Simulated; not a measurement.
# MgTi₂, space group Pmmn: a dry run that shows the plan

Run with the DFT code, driven from Python.

Contents of `POSCAR_mgti2`:
```text
MgTi2
1.0
   4.70626600    0.00000000    0.00000000
   0.00000000    8.76596800    0.00000000
   0.00000000    0.00000000    5.39469300
Mg Ti
4 8
Direct
   0.00000000    0.16280600    0.08108200
   0.00000000    0.83719400    0.08108200
   0.50000000    0.33719400    0.91891800
   0.50000000    0.66280600    0.91891800
   0.00000000    0.00000000    0.56362100
   0.00000000    0.33511100    0.58339200
   0.00000000    0.50000000    0.14178200
   0.00000000    0.66488900    0.58339200
   0.50000000    0.00000000    0.85821800
   0.50000000    0.16488900    0.41660800
   0.50000000    0.50000000    0.43637900
   0.50000000    0.83511100    0.41660800
```

Script `mgti2.py`:
```python
import dft as az
from ase.io import read

atoms = read("POSCAR_mgti2", format="vasp")
xtal = az.Crystal.from_ase(atoms)

setup = (
    xtal.calculation()
    .functional("r2scan")
    .basis(45 * az.Ry)
    .kpoints(5, 3, 4)
    .occupations("Marzari-Vanderbilt")
)
session = setup.session()
print("features:", ", ".join(session.active_features))
print("SCF threshold (eV):", session.dr2_threshold)
planned = session.plan(dry_run=True)
told = planned.describe()
for name in ("ecut_ev", "ecutrho_ev", "n_bands", "nominal_top_band", "n_pw_range", "fft_dense", "fft_smooth", "n_sym_ops", "cell_volume_ang3"):
    print(f"{name:18s} {told[name]}")
for notice in planned.prep()["deck_notices"]:
    print("resolved:", notice["kind"])
```

```console
$ python mgti2.py
features: FinerXcGrid, AnyPaw, Paw, Mgga, R2scan, FractionalOccupations, ColdSmearing
SCF threshold (eV): 1e-07
ecut_ev            612.25619053473
ecutrho_ev         2449.02476213892
n_bands            80
nominal_top_band   68
n_pw_range         [7627, 7679]
fft_dense          [40, 72, 45]
fft_smooth         [40, 72, 45]
n_sym_ops          8
cell_volume_ang3   222.55793647587106
resolved: cutoff_auto_derived
resolved: n_bands_auto_derived
resolved: mixing_algorithm_auto_resolved
resolved: check_enabled
```

The structure comes from a database and needn't be a stable phase.

Time and hardware: the run behind this (12 atoms in its input) took 2.3 s (wall time) on one thread of AMD EPYC 7R13 (Zen 3). The host was shared, so the time is rough. The program was a development build.
